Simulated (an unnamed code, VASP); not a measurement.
HCl in VASP and in the unnamed code

```
H Cl
1.0
     0.00000    3.40819    3.40834
     1.53041    0.00000    3.40834
     1.53041    3.40819    0.00000
H Cl
1 1
Cartesian
  0.0000 0.0000 0.0000
  1.5304 3.4082 3.4083
```

Alike in both runs: task single point; functional PBE; k mesh 6 × 6 × 6; no spin polarisation.

|  | VASP | unnamed code |
| --- | --- | --- |
| version | VASP 6.6.1 | unnamed code |
| potentials or method | VASP PAW PBE potentials, release 64 (H, Cl) | plane waves, PAW |
| plane-wave cutoff (eV) | 520 | 420 |
| occupations | gaussian, width 0.01 eV | fixed |
| valence electrons in the cell | 8 | 8 |

VASP gave:

```
gap on the k mesh at the Fermi level (eV)       : 2.56
pressure (GPa)                                  : 1.6
largest component of the traceless stress (GPa) : 0.19
```

Question: What did the unnamed code give for the same quantities?

Answer: gap on the k mesh at the Fermi level (eV): 2.52; pressure (GPa): 1.8; largest component of the traceless stress (GPa): 0.48.

The unnamed code warned: «near_symmetry_operations_not_taken».

A k mesh can miss the band edges.

How long it took:

|  | VASP | unnamed code |
| --- | --- | --- |
| wall time | not given | 0.34 s |
| run on | 1 core | 4 threads |
| processor | Intel Xeon 6975P-C (Granite Rapids) | Arm Neoverse V2 |
| launch command | `mpirun -np 1 vasp_std > vasp.out` | `dft run input.yaml --threads 4 --pin off --max-ram 3686MiB --backend cpu --events-out ev --progress --plain --runs-dir out` |

Each run was timed once on a shared host, so it is rough. A run may also have computed things that aren't shown. The unnamed code was a development build. These times show the scale of the cost.
